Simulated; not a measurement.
Runs of the program on CaNi2. It takes space group Fd-3m (No. 227, cubic). The conventional cell has a = 7.125 Å, b = 7.125 Å, c = 7.125 Å, α = 90.00°, β = 90.00°, γ = 90.00°. Ni (site symmetry -3m) is surrounded by 6 Ni at 2.52 Å. Ca (site symmetry -43m) has 12 Ni at 2.95 Å and 4 Ca at 3.09 Å as nearest neighbours. The cell is a database's computed one.

| task | level | cell | cutoff (eV) | points for each segment of the path | gap on the mesh (eV) | pressure (GPa) | moment (μB) | relaxed volume (Å³/atom) |
| --- | --- | --- | --- | --- | --- | --- | --- | --- |
| relaxation of cell and atoms | BLYP+D3(BJ) | relaxed | 420 | - | - | 0.0 | 0.00 | 14.46 |
| relaxation of cell and atoms | revPBE+D3(BJ) | relaxed | 420 | - | none | 0.0 | 0.00 | 14.58 |
| relaxation of cell and atoms | RPBE+D4 | relaxed | 420 | - | - | 0.0 | 0.00 | (a) |
| relaxation of cell and atoms | PBEsol+D4 | relaxed | 420 | - | - | 0.0 | 0.00 | 14.45 |
| band structure | r2SCAN | as given | 500 | 14 | none | (b) | 0.74 | - |

Alike in all rows: potentials or basis built-in PAW; spin collinear, ferromagnetic start; k mesh 7 × 7 × 7; smearing fermi-dirac 0.05 eV.

Question: Estimate the missing entries.

Answer: (a) 15.24; (b) -0.2.

Caveats: the PAW data sets come from PBE, with cores solved anew for the run's functional, which leaves a small shift of forces and pressure; the plane-wave basis is chosen anew once the cell has moved, so the energies of steps on either side of that aren't comparable (some runs); the starting moments weren't kept (some runs); pairwise dispersion overbinds metals, which lowers pressure and volume (some runs); the magnetic or orbital state may not be the lowest (some runs).

A gap of «none» marks a metal or a gap under the smearing width.

Runs at the PBE level aren't shown here.

Wall time of the runs with 6 atoms in the input: BLYP+D3(BJ) cell relaxation, 69 s; revPBE+D3(BJ) cell relaxation, 79 s; RPBE+D4 cell relaxation, 80 s; PBEsol+D4 cell relaxation, 87 s; r2SCAN band structure, 2.5 min. They ran on 2 threads of Intel Xeon at 2.5 GHz (Skylake/Cascade Lake). Launch command: `dft run input.yaml --threads 2 --pin off --max-ram 5632MiB --backend cpu --events-out ev --progress --plain --runs-dir out`. This isn't a like-for-like benchmark. The hosts were shared with other jobs. The program was a development build.
